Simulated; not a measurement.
The system is AgO.

```
Ag O
1.0
     0.00000    2.40800    2.40800
     2.40800    0.00000    2.40800
     2.40800    2.40800    0.00000
Ag O
1 1
Direct
  0.00000 0.00000 0.00000
  0.75000 0.75000 0.75000
```

Base run:

- Program: an electronic-structure code
- Functional: LDA
- Potentials or basis: all-electron LAPW, scalar-relativistic
- Cutoff: 392 eV (chosen from the basis error)
- Basis error allowed: 0.001 eV/atom
- k mesh: 10 × 10 × 10
- Occupations: gaussian, width 0.05 eV
- Spin: no spin polarisation

Its results: band gap on the k mesh none (metal or under the smearing width); pressure 5.8 GPa.

Q: The run is repeated on the same cell with these changes: functional from LDA to RPBE. What comes out?

A: Band gap on the k mesh none (metal or under the smearing width); pressure 22.6 GPa.

RPBE binds less tightly than LDA, so the same cell stands under more pressure.

Caveats: an odd number of electrons without spin polarisation forces a metal; a magnetic or distorted state may lie lower; so large a pressure means that the cell lies far from this level's equilibrium, or that cutoff or potentials fall short (some runs).

Wall times with 2 atoms in the input: LDA single point, 20 s; RPBE single point, 22 s. They ran on one thread of Arm Neoverse V2. Each time covers all that its run computed. The hosts were shared with other jobs. The program was a development build.
